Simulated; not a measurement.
## Y3SbO7 — O-17 NMR of the central transition

Cell: a Materials Project structure (computed, not necessarily an observed phase).

Space group Cmcm (No. 63); a = 7.4196, b = 10.4971, c = 7.4575 Å.

| site | Wyckoff | site symmetry | x | y | z |
| --- | --- | --- | --- | --- | --- |
| Y1 | 4b | 2/m.. | 0.5000 | 0.0000 | 0.0000 |
| Y3 | 8g | ..m | 0.7343 | 0.7345 | 0.7500 |
| Sb | 4a | 2/m.. | 0.0000 | 0.0000 | 0.0000 |
| O9 | 4c | m2m | 0.5000 | 0.8626 | 0.7500 |
| O11 | 4c | m2m | 0.5000 | 0.1300 | 0.7500 |
| O13 | 4c | m2m | 0.5000 | 0.5680 | 0.7500 |
| O15 | 16h | 1 | 0.1962 | 0.1244 | 0.0300 |

One atom of each set is listed; the run and its k-mesh use a cell of 22 atoms with edges of 6.43, 6.43, 7.46 Å.

Level of theory: DFT, r2SCAN, plane waves and PAW, scalar-relativistic, 500 eV cutoff, Γ-centred 4×4×3 k-points, Fermi–Dirac smearing 0.02 eV.

O-17 has I = 5/2 and Q = -25.58 mb (Pyykkö 2018); at 21.1 T its Larmor frequency is ν₀ = 121.8 MHz. Only the quadrupole interaction is simulated: positions count from each site's isotropic chemical shift, and J coupling is left out, as are shift anisotropy and dipolar coupling, which fast spinning averages.

Question: Give C_Q, η, the quadrupolar product P_Q = |C_Q|(1 + η²/3)^½, the second-order isotropic shift and the breadth of the pattern (fast magic-angle spinning) for each O site.

Answer: 

| site | first shell | C_Q (MHz) | η | P_Q (MHz) | δ_QIS (ppm) | breadth (kHz) |
| --- | --- | --- | --- | --- | --- | --- |
| O9 | 4 Y at 2.20–2.36 Å | 1.79 | 0.67 | 1.92 | -1.49 | 0.418 |
| O11 | 4 Y at 2.26–2.31 Å | -0.449 | 0.85 | 0.500 | -0.101 | 0.0277 |
| O13 | 2 Sb at 2.00 Å, 2 Y at 2.46 Å | 4.34 | 0.95 | 4.94 | -9.88 | 2.66 |
| O15 | 1 Sb at 1.97 Å, 2 Y at 2.27–2.40 Å; also 1 Y at 2.61 Å | -4.78 | 0.18 | 4.80 | -9.32 | 2.55 |

δ_QIS = −(ν_Q²/30ν₀²)[I(I+1) − 3/4](1 + η²/3) × 10⁶ ppm with ν_Q = 3|C_Q|/[2I(2I−1)]; it falls as 1/B₀² in ppm, and the breadth as 1/B₀ in kHz.

Without spin–orbit coupling (the program notes it for Sb and Y) the gradients can shift by some per cent, and by up to a factor of two, as the program warns.

Time and hardware: the run behind this (22 atoms in its input) took 50 s of wall time on one thread of AMD EPYC 9R14 (Zen 4). Command: `dft run input.yaml --threads 1 --pin off --max-ram 2560MiB --backend cpu --events-out ev --progress --plain --runs-dir out`. The host was shared, so the time is rough. The program was a development build.
